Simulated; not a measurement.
(001) slab cut from the bulk of InGaAs$_{2}$, P-4m2 (No. 115); the slab's formula is In3Ga2As4:

```xyz
9
Lattice="4.1441 0.0000 0.0000 0.0000 4.1441 0.0000 0.0000 0.0000 26.8080" Properties=species:S:1:pos:R:3 pbc="T T T"
In    0.0000    0.0000    7.5000
As    2.0721    0.0000    9.0924
Ga    2.0721    2.0721   10.4520
As    0.0000    2.0721   11.8116
In    0.0000    0.0000   13.4040
As    2.0721    0.0000   14.9964
Ga    2.0721    2.0721   16.3560
As    0.0000    2.0721   17.7156
In    0.0000    0.0000   19.3080
```

All numbers below come from an electronic-structure code, DFT PBEsol, scalar-relativistic, plane waves, PAW. Settings: cutoff 420 eV, Γ-centred mesh 8×8×1 on the computed 9-atom cell, Gaussian smearing of 0.10 eV; no spin polarisation. A dipole correction removes the field between periodic images along c.

Q: What forces act on the atoms?

A:
```csv
atom,Fx (eV/Å),Fy (eV/Å),Fz (eV/Å)
In1,0.000,0.000,-0.632
As2,0.000,0.000,0.549
Ga3,0.000,0.000,0.087
As4,0.000,0.000,-0.020
In5,0.000,0.000,0.000
As6,0.000,0.000,0.020
Ga7,0.000,0.000,-0.087
As8,0.000,0.000,-0.549
In9,0.000,0.000,0.632
```

Cost: 1 run of about 1 core-minutes, on Intel Xeon 6975P-C (Granite Rapids) (shared hosts).